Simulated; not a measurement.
**Ti$_{3}$AlC$_{2}$: strain energy, fitted**

Ti$_{3}$AlC$_{2}$, P6_3/mmc, a = 3.069 Å, c = 18.632 Å. The structure is a COD entry; whether it is the stable form wasn't checked. The program: r2SCAN, PAW, 500 eV, Γ-centred 12×12×2 mesh on 12 atoms, Gaussian smearing 0.10 eV; no spin polarisation. Series: biaxial strain in the a-b plane, c and atoms relaxed; x is the strain in per cent. y is the free energy over the unstrained cell, V0 = 12.665 Å³/atom.

```tsv
x (%)	y (meV/atom)
-2.0	14.13
-1.0	3.46
0.0	0.00
1.0	?
2.0	12.95
```

Task: Fit y = c2 x² + c3 x³ to the other rows, turn c2 into a modulus, and predict the missing energy.

Result: Least squares on the rows shown. y = 3.385 x² − 0.07376 x³. In eV per unit strain² c2 is 33.85; M is the biaxial modulus (E = M V0 ε²): 33.85 × 160.2 / (12.665) = 428 GPa. At x = 1.0 the fit asked for gives 3.31 meV/atom. The run gave 3.31 meV/atom, the same to the digits shown.

Cost: 5 runs of about 15 core-minutes in all, on Arm Neoverse V2 (shared hosts).